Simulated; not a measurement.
# PtRh: varying the input

The task: vary one input for PtRh at random, run each variation, and where one fails, undo its changes one group at a time.

Computed with an electronic-structure code (DFT PBE, scalar-relativistic, plane waves, PAW for the reference; the trials change it, as their inputs show, unless a step's input says otherwise).

2 further runs of the same task are left out: 2 set aside as unsound or not needed.

## 1. The structure to begin with

The structure is trigonal, space group R-3m (No. 166). The conventional cell has a = 2.741 Å, b = 2.741 Å, c = 13.429 Å, α = 90.00°, β = 90.00°, γ = 120.00°. Rh (site symmetry -3m) has 6 Rh at 2.74 Å and 6 Pt at 2.74 Å as nearest neighbours. Pt (site symmetry -3m) has 6 Pt at 2.74 Å and 6 Rh at 2.74 Å as nearest neighbours.

Structure file:

```
Rh Pt
1.0
     1.37026    0.79112    4.47624
    -1.37026    0.79112    4.47624
     0.00000   -1.58224    4.47624
Rh Pt
1 1
Direct
  0.50000 0.50000 0.50000
  0.00000 0.00000 0.00000
```

The structure comes from the Materials Project (structure only); it is used as listed.

## 2. The reference input

File input.yaml:

```yaml
crystal:
  lattice:
    - [1.370260657, 0.7911203592, 4.4762400203]
    - [-1.370260657, 0.7911203592, 4.4762400203]
    - [0.0, -1.5822407183, 4.4762400203]
  atoms:
    - { symbol: Rh, position: [0.5, 0.5, 0.5] }
    - { symbol: Pt, position: [0.0, 0.0, 0.0] }
basis:
  ecutwfc: 420
kpoints:
  mp_grid: { grid: [12, 12, 12] }
hamiltonian:
  xc: pbe
scf:
  occupations: { method: gaussian, width: 0.1 }
output:
  forces: true
  stress: true
  eigenvalues: true
```

Its results, from an earlier run: -9462.9481 eV/atom at zero smearing, pressure 5.29 GPa, largest force 0.000 eV/Å, no gap on the mesh, in 6 SCF cycles and 6.1 s.

The inputs are trials, many of them unsound on purpose. Their numbers show the effect of the settings and aren't properties of the material. Energies are extrapolated to zero smearing. Many trials also carry a cap on SCF cycles, which stays when other changes are undone.

## 3. Trial 1

File input.yaml:

```yaml
crystal:
  lattice:
    - [1.370260657, 0.7911203592, 4.4762400203]
    - [-1.370260657, 0.7911203592, 4.4762400203]
    - [0.0, -1.5822407183, 4.4762400203]
  atoms:
    - { symbol: Rh, position: [0.948, 1.377, 0.664] }
    - { symbol: Pt, position: [0.448, 0.877, 0.164] }
basis:
  ecutwfc: 420
kpoints:
  mp_grid: { kspacing: 1.1 }
hamiltonian:
  xc: pbe
scf:
  occupations: { method: tetrahedron }
  mixing: { ndim: 20, preconditioner: local_kerker }
  initial_density: { chi_scale: 0, normalization: atom }
  max_iter: 73
output:
  forces: true
  stress: true
  eigenvalues: true
  dos: {}
```

Command:

```bash
> dft run input.yaml --threads 1 --pin off --max-ram 1331MiB --backend cpu --events-out ev --progress --plain --runs-dir out
```

Log (excerpt; [...] marks lines left out):

```text
Warning: output.forces, output.stress, relax.cell or npt_langevin: where a Kohn–Sham band that disperses or a degenerate level is filled in part under the method tetrahedron, the forces or the stress that this run publishes need not agree with its energy (scf.occupations.method in the [...]
Warning: RAYON_NUM_THREADS=1 ignored (pool sized by the plan → 1); use --threads N
[...]
band count auto-derived: 24 (N_el = 35.0; filled up to band 18; 22 by the electrons, moments and atoms)
[...]
Pseudopotentials: kind: paw
Pseudopotential: Rh, paw, valence charge 17, recommended cutoff 420 eV (normal), Rh.paw
Pseudopotential: Pt, paw, valence charge 18, recommended cutoff 420 eV (normal), Pt.paw
Functional definition: PBE
[...]
Crystal: 2 atoms, lattice volume = 29.115 Å³
Basis set: ecut = 420 eV, 555 PW (Γ), FFT grids on a1−a3, a2−a3, a3, exchange–correlation on 40×40×64 points (8 copies of the dense FFT grid, shifted against one another)
Bands: 24, of which v1, the nominal top of the filled ones, is band 18 counted from 1 (17 counted from 0)
Symmetry: 12 space group operations
Space group: R-3m (ITA 166), of the structure as read, at distance tolerance 3.1e-5 Å
k-points: 6 of 27
[...]
SCF iter   1: F=—  HF=-18926.145525 eV  |F-HF|=—  |Δ(HF+E_count)|=         —  Δρ=1.16e-1  dr2=4.66e0  ethr=3.10e-3  ⟨swp⟩=4.8  Hψ=589  notcnv=0
[...]
SCF iter  11: F=-18925.096291 eV  HF=-18925.096291 eV  |F-HF|=6.98e-10  |Δ(HF+E_count)|=   1.68e-6  Δρ=2.53e-6  dr2=9.13e-10  ethr=1.60e-10  ⟨swp⟩=2.0  Hψ=394  notcnv=0
[...]
SCF converged after 11 iterations
Stability not checked: this state was not tested for a lower state beside it, because cold or Methfessel-Paxton smearing, or corrected tetrahedra, fill the levels in a way that the test cannot read (fill_not_monotonic; see scf.lower_state_search)
Free energy (F): -18925.096291 eV
[...]
E sigma→0 (E₀):  -18925.096291 eV
Entropy (-TS):   -0.069600 eV (-34.800 meV/atom)
Fermi energy:    22.237443 eV
[...]
--- Forces (eV/Å), atoms counted from 1 ---
  atom   1  Rh     0.00000000     0.00000000     0.00000000
  atom   2  Pt     0.00000000     0.00000000     0.00000000
[...]
--- Stress (GPa, compression-positive) ---
       23.707536       0.000000      -0.000000
        0.000000      23.707536      -0.000000
        0.000000      -0.000000     -10.582183
  P = ⅓ Tr σ = 12.2776 GPa (122.776 kbar)
--- Band table (eV; the first three rows and the last of 6) ---
  k-point 0: bands = ["-76.0086", "-56.2582", "-30.3834", "-29.9422", "-29.9422", "-24.1974", "-23.8476", "-23.8476", "13.2982", "16.0811", "18.9028", "18.9028", "19.2010", "19.3979", "19.3979", "21.2627", "21.2627", "22.6703", "22.8122", "22.8122", "29.7543", "37.3652", "37.9133", "42.4513"]
[...]
```

Run time: 1.1 s. Hardware: 1 thread of Intel Xeon Platinum 8259CL at 2.50GHz (Skylake/Cascade Lake), shared host; peak memory 0.3 GiB.

The run converges in 11 SCF iterations on 6 irreducible k-points: energy 400 meV per atom above the reference, pressure 12.28 GPa, no gap on the mesh. It warns that forces and stress under tetrahedra may miss the energy's slope.

## 4. Trial 2

File input.yaml:

```yaml
crystal:
  lattice:
    - [1.370260657, 0.7911203592, 4.4762400203]
    - [-1.370260657, 0.7911203592, 4.4762400203]
    - [0.0, -1.5822407183, 4.4762400203]
  atoms:
    - { symbol: Rh, position: [0.5, 0.5, 0.5], spin: -5.0 }
    - { symbol: Pt, position: [0.0, 0.0, 0.0], spin: 5.0 }
basis:
  ecutwfc: 420
kpoints:
  mp_grid: { grid: [2, 1, 13] }
hamiltonian:
  xc: pbe
scf:
  occupations: { method: methfessel_paxton, width: 0.22 }
  lower_state_search: "off"
output:
  forces: true
  stress: true
  eigenvalues: true
  populations: true
magnetization:
  spin_polarized: true
```

Command:

```bash
> dft run input.yaml --threads 1 --pin off --max-ram 1331MiB --backend cpu --events-out ev --progress --plain --runs-dir out
```

Log (excerpt; [...] marks lines left out):

```text
Warning: crystal.symmetry: narrowed to the stabiliser of the k-point mesh — unitary ops 12 → 2; excluded 10 operations that carry a point of the 2×1×13 mesh (shift [0, 0, 0]) off the mesh (the run samples exactly the mesh kpoints.mp_grid names, as under crystal.symmetry.detect: false, and [...]
Warning: RAYON_NUM_THREADS=1 ignored (pool sized by the plan → 1); use --threads N
[...]
Pseudopotentials: kind: paw
Pseudopotential: Rh, paw, valence charge 17, recommended cutoff 420 eV (normal), Rh.paw
Pseudopotential: Pt, paw, valence charge 18, recommended cutoff 420 eV (normal), Pt.paw
Functional definition: PBE
[...]
Crystal: 2 atoms, lattice volume = 29.115 Å³
Basis set: ecut = 420 eV, 555 PW (Γ), FFT grids on a1−a3, a2−a3, a3, exchange–correlation on 40×40×64 points (8 copies of the dense FFT grid, shifted against one another)
Bands: 27, of which v1, the nominal top of the filled ones, is band 18 counted from 1 (17 counted from 0)
Symmetry: 2 space group operations
k-points: 14 of 26
[...]
Starting moments: Σ|m| = 10 μB on 2 of 2 sites
[...]
Per-site moments (μB) at R_I (Å): [(-0.5038385468286993, 1.1304650420162574), (-0.3907880316810229, 1.1304650420162574)]
Free energy (F): -18925.215946 eV
[...]
E sigma→0 (E₀):  -18925.216236 eV
Entropy (-TS):   0.001161 eV (0.580 meV/atom)
Fermi energy:    22.957249 eV
Step filling:    the computed levels leave a gap of 0.0355 eV = 0.2 smearing widths at the electron count; against every level under it full and every level over it empty, smearing changes F+E_penalty+E_count by +5.489 meV and its σ→0 estimate by +5.199 meV
[...]
--- Forces (eV/Å), atoms counted from 1 ---
  atom   1  Rh     0.00000000     0.00000000     0.00000000
  atom   2  Pt     0.00000000     0.00000000     0.00000000
[...]
--- Stress (GPa, compression-positive) ---
       18.539668     -10.632528       7.352264
      -10.632525       2.344108     -10.494849
        7.352263     -10.494851      12.678838
  P = ⅓ Tr σ = 11.1875 GPa (111.875 kbar)
--- Band table (eV; the first three rows and the last of 28) ---
[... band rows left out ...]
[...]
--- Löwdin populations: 2 sites ---
  site symbol       q [e]    m [muB]
     0     Rh     16.9016    -0.5106
     1     Pt     17.6574    -0.3886
  spilling = 0.012599 (of n_electrons = 35.000000)
```

Run time: 3.5 s. Hardware: 1 thread of Intel Xeon Platinum 8259CL at 2.50GHz (Skylake/Cascade Lake), shared host; peak memory 0.34 GiB.

The run converges in 19 SCF iterations on 14 irreducible k-points: energy 340 meV per atom above the reference, pressure 11.19 GPa, no gap on the mesh, cell moment -0.88 μB. It warns that the starting moments were lost; that the state wasn't tested for a lower one; that the mesh lowers the symmetry.

## 5. Trial 3

File input.yaml:

```yaml
crystal:
  lattice:
    - [1.2371692771, 0.7142800152, 4.0414694837]
    - [-1.2371692771, 0.7142800152, 4.0414694837]
    - [0.0, -1.4285600303, 4.0414694837]
  atoms:
    - { symbol: Rh, position: [0.5, 0.5, 0.5] }
    - { symbol: Pt, position: [0.0, 0.0, 0.0] }
basis:
  ecutwfc: 420
kpoints:
  mp_grid: { kspacing: 1.2 }
hamiltonian:
  xc: pbe
scf:
  occupations: { method: gaussian, width: 0.1 }
output:
  forces: true
  stress: true
  eigenvalues: true
```

Command:

```bash
> dft run input.yaml --threads 1 --pin off --max-ram 1331MiB --backend cpu --events-out ev --progress --plain --runs-dir out
```

Log (excerpt; [...] marks lines left out):

```text
Warning: RAYON_NUM_THREADS=1 ignored (pool sized by the plan → 1); use --threads N
[...]
Pseudopotentials: kind: paw
Pseudopotential: Rh, paw, valence charge 17, recommended cutoff 420 eV (normal), Rh.paw
Pseudopotential: Pt, paw, valence charge 18, recommended cutoff 420 eV (normal), Pt.paw
Functional definition: PBE
[...]
Crystal: 2 atoms, lattice volume = 21.428 Å³
Basis set: ecut = 420 eV, 391 PW (Γ), FFT grids on a1−a3, a2−a3, a3, exchange–correlation on 36×36×60 points (8 copies of the dense FFT grid, shifted against one another)
Bands: 22, of which v1, the nominal top of the filled ones, is band 18 counted from 1 (17 counted from 0)
Symmetry: 12 space group operations
Space group: R-3m (ITA 166), of the structure as read, at distance tolerance 2.8e-5 Å
k-points: 6 of 27
[...]
SCF iter   1: F=—  HF=-18921.004861 eV  |F-HF|=—  |Δ(HF+E_count)|=         —  Δρ=6.86e-2  dr2=1.50e0  ethr=1.77e-3  ⟨swp⟩=5.7  Hψ=595  notcnv=0
[...]
SCF iter   8: F=-18920.892494 eV  HF=-18920.892494 eV  |F-HF|=6.70e-9  |Δ(HF+E_count)|=   1.55e-8  Δρ=7.37e-6  dr2=8.85e-9  ethr=2.86e-10  ⟨swp⟩=5.0  Hψ=467  notcnv=0
[...]
SCF converged after 8 iterations
Free energy (F): -18920.892494 eV
[...]
E sigma→0 (E₀):  -18920.877770 eV
Entropy (-TS):   -0.029448 eV (-14.724 meV/atom)
Fermi energy:    32.539906 eV
[...]
--- Forces (eV/Å), atoms counted from 1 ---
  atom   1  Rh    -0.00000000     0.00000000    -0.00000000
  atom   2  Pt     0.00000000    -0.00000000    -0.00000000
[...]
--- Stress (GPa, compression-positive) ---
      237.141056       0.000000       0.000000
       -0.000000     237.141056      -0.000000
       -0.000000      -0.000000     160.392184
  P = ⅓ Tr σ = 211.5581 GPa (2115.581 kbar)
--- Band table (eV; the first three rows and the last of 6) ---
  k-point 0: bands = ["-66.7547", "-46.6513", "-21.3797", "-20.4386", "-20.4386", "-14.6016", "-13.8874", "-13.8874", "20.5774", "23.4833", "27.1810", "27.1810", "27.8073", "28.0699", "28.0699", "31.1405", "31.1405", "32.6672", "33.7260", "33.7260", "43.7905", "46.8822"]
[...]
```

It took 0.84 s on 1 thread of Intel Xeon Platinum 8259CL at 2.50GHz (Skylake/Cascade Lake), shared host; peak memory 0.33 GiB.

The run converges in 8 SCF iterations on 6 irreducible k-points: energy 2.51 eV per atom above the reference, pressure 212 GPa, no gap on the mesh.

## 6. Trial 4

Edit input.yaml of step 2 so:

```diff
@@ -13,3 +13,3 @@
 hamiltonian:
-  xc: pbe
+  xc: lda
 scf:
```

Command:

```bash
> dft run input.yaml --threads 1 --pin off --max-ram 1331MiB --backend cpu --events-out ev --progress --plain --runs-dir out
```

Log (excerpt; [...] marks lines left out):

```text
[...]
SCF converged after 6 iterations
Free energy (F): -18523.603370 eV
[...]
E sigma→0 (E₀):  -18523.594425 eV
Entropy (-TS):   -0.017890 eV (-8.945 meV/atom)
Fermi energy:    22.318489 eV
[...]
--- Forces (eV/Å), atoms counted from 1 ---
  atom   1  Rh     0.00000000     0.00000000     0.00000000
  atom   2  Pt     0.00000000     0.00000000    -0.00000000
[...]
--- Stress (GPa, compression-positive) ---
      -10.069687       0.000000       0.000000
        0.000000     -10.069687      -0.000000
        0.000000      -0.000000     -13.163371
  P = ⅓ Tr σ = -11.1009 GPa (-111.009 kbar)
--- Band table (eV; the first three rows and the last of 189) ---
  k-point 0: bands = ["-76.5661", "-56.1254", "-30.7235", "-30.4539", "-30.4539", "-24.0890", "-23.8104", "-23.8104", "12.8091", "15.7159", "18.3931", "18.3931", "18.9653", "19.1746", "19.1746", "21.0473", "21.0473", "22.3422", "22.6391", "22.6391", "29.4118", "36.9111"]
[...]
```

It took 9.2 s on 1 thread of Intel Xeon Platinum 8259CL at 2.50GHz (Skylake/Cascade Lake), shared host; peak memory 0.44 GiB.

The run converges in 6 SCF iterations on 189 irreducible k-points: pressure -11.10 GPa, no gap on the mesh.

## 7. Trial 5

Edit input.yaml of step 2 so:

```diff
@@ -8,4 +8,5 @@
     - { symbol: Pt, position: [0.0, 0.0, 0.0] }
+total_charge: 35
 basis:
-  ecutwfc: 420
+  ecutwfc: 40
 kpoints:
@@ -15,3 +16,5 @@
 scf:
-  occupations: { method: gaussian, width: 0.1 }
+  occupations: { method: cold, width: "0.01 Ry" }
+  convergence: { dr2_threshold: "1e-4 eV" }
+  max_iter: 65
 output:
```

Command:

```bash
> dft run input.yaml --threads 1 --pin off --max-ram 1331MiB --backend cpu --events-out ev --progress --plain --runs-dir out
```

Log:

```text
Error: inconsistent input (total_charge): 35 leaves 0.000 electrons of the 35 valence electrons — a charged cell must keep at least one electron
```

It took 0.14 s on 1 thread of Intel Xeon Platinum 8259CL at 2.50GHz (Skylake/Cascade Lake), shared host; peak memory 0.093 GiB.

The program refuses the input.

## 8. Trial 5, with the charge set back

Edit input.yaml of step 7 so:

```diff
@@ -8,3 +8,2 @@
     - { symbol: Pt, position: [0.0, 0.0, 0.0] }
-total_charge: 35
 basis:
```

Command:

```bash
> dft run input.yaml --threads 1 --pin off --max-ram 1331MiB --backend cpu --events-out ev --progress --plain --runs-dir out
```

Log:

```text
Error: inconsistent input (basis.ecutwfc, kpoints): the smallest per-k basis holds n_pw = 14 plane waves (k-point 34, counted from 0 among those solved) but the deck needs at least 19 band(s) per channel, and no run solves more bands than the smallest per-k basis has plane waves; raise basis.ecutwfc until the smallest per-k basis, which caps the automatic band count, holds at least 19 plane waves
```

Run time: 0.16 s. Hardware: 1 thread of Intel Xeon Platinum 8259CL at 2.50GHz (Skylake/Cascade Lake), shared host; peak memory 0.094 GiB.

The program refuses the input.

## 9. Trial 5, with the wavefunction cutoff set back

Edit input.yaml of step 8 so:

```diff
@@ -9,3 +9,3 @@
 basis:
-  ecutwfc: 40
+  ecutwfc: 420
 kpoints:
```

Command:

```bash
> dft run input.yaml --threads 1 --pin off --max-ram 1331MiB --backend cpu --events-out ev --progress --plain --runs-dir out
```

Log (excerpt; [...] marks lines left out):

```text
Warning: scf.convergence.dr2_threshold = 1e-4 eV is looser than this run's default, which is 1e-7 eV or tighter. The error in the forces grows as the threshold's square root, so leave the key out unless less accurate forces are enough
Warning: output.stress: scf.convergence.dr2_threshold = 1e-4 eV is looser than the 2e-10 eV advised for a printed stress (1e-10 eV for each atom of the cell: 2). What an SCF threshold leaves in a stress goes as its square root, and in the free energy as the threshold itself, and one [...]
Warning: RAYON_NUM_THREADS=1 ignored (pool sized by the plan → 1); use --threads N
[...]
Pseudopotentials: kind: paw
Pseudopotential: Rh, paw, valence charge 17, recommended cutoff 420 eV (normal), Rh.paw
Pseudopotential: Pt, paw, valence charge 18, recommended cutoff 420 eV (normal), Pt.paw
Functional definition: PBE
[...]
Crystal: 2 atoms, lattice volume = 29.115 Å³
Basis set: ecut = 420 eV, 555 PW (Γ), FFT grids on a1−a3, a2−a3, a3, exchange–correlation on 40×40×64 points (8 copies of the dense FFT grid, shifted against one another)
[...]
Symmetry: 12 space group operations
Space group: R-3m (ITA 166), of the structure as read, at distance tolerance 3.1e-5 Å
k-points: 189 of 1728
[...]
SCF iter   1: F=—  HF=-18925.895347 eV  |F-HF|=—  |Δ(HF+E_count)|=         —  Δρ=8.85e-3  dr2=2.56e-2  ethr=1.77e-3  ⟨swp⟩=5.0  Hψ=16244  notcnv=0
[...]
SCF iter   4: F=-18925.895408 eV  HF=-18925.895416 eV  |F-HF|=8.23e-6  |Δ(HF+E_count)|=   6.70e-6  S|Δr|=    0.00e0  Δρ=1.56e-4  dr2=1.09e-5  ethr=2.86e-7  ⟨swp⟩=4.2  Hψ=17277  notcnv=0
[...]
SCF converged after 4 iterations
Stability not checked: this state was not tested for a lower state beside it, because cold or Methfessel-Paxton smearing, or corrected tetrahedra, fill the levels in a way that the test cannot read (fill_not_monotonic; see scf.lower_state_search)
Free energy (F): -18925.895408 eV
[...]
E sigma→0 (E₀):  -18925.895471 eV
Entropy (-TS):   0.000189 eV (0.094 meV/atom)
Fermi energy:    22.665203 eV
[...]
--- Forces (eV/Å), atoms counted from 1 ---
  atom   1  Rh     0.00000000     0.00000000    -0.00000000
  atom   2  Pt     0.00000000     0.00000000     0.00000000
[...]
--- Stress (GPa, compression-positive) ---
        6.256835       0.000000       0.000000
        0.000000       6.256835      -0.000000
        0.000000      -0.000000       3.084261
  P = ⅓ Tr σ = 5.1993 GPa (51.993 kbar)
--- Band table (eV; the first three rows and the last of 189) ---
[... band rows left out ...]
[...]
```

Run time: 6.3 s. Hardware: 1 thread of Intel Xeon Platinum 8259CL at 2.50GHz (Skylake/Cascade Lake), shared host; peak memory 0.44 GiB.

The run converges in 4 SCF iterations on 189 irreducible k-points: energy 0.33 meV per atom above the reference, pressure 5.20 GPa, no gap on the mesh. It warns that the SCF threshold is loose for the forces; that the typed SCF threshold is loose for the stress.

## 10. Summary of the trials

```
trial                                                            keys drawn  first outcome                             set back  last run, energy against the reference (per atom)  its CPU time
    1    the structure, the k-points, the mixing, the occupations, the task      converged                                 none                                            400 meV         1.1 s
    2                      the k-points, the occupations, the spin settings      converged                                 none                                            340 meV         3.5 s
    3                                           the structure, the k-points      converged                                 none                                            2.51 eV        0.81 s
    4                                                        the functional      converged                                 none                                                n/a         9.2 s
    5  the charge, the wavefunction cutoff, the SCF limits, the occupations        refused  the charge, the wavefunction cutoff                                           0.33 meV         6.3 s
```

Of the 5 drawn inputs in this table 4 converged at once. Energies (at zero smearing) are compared only where functional, U, dispersion, potentials, charge, fields and number of atoms are the reference's. These settings were drawn at random to show what each does; none of the numbers is a converged property of the crystal.
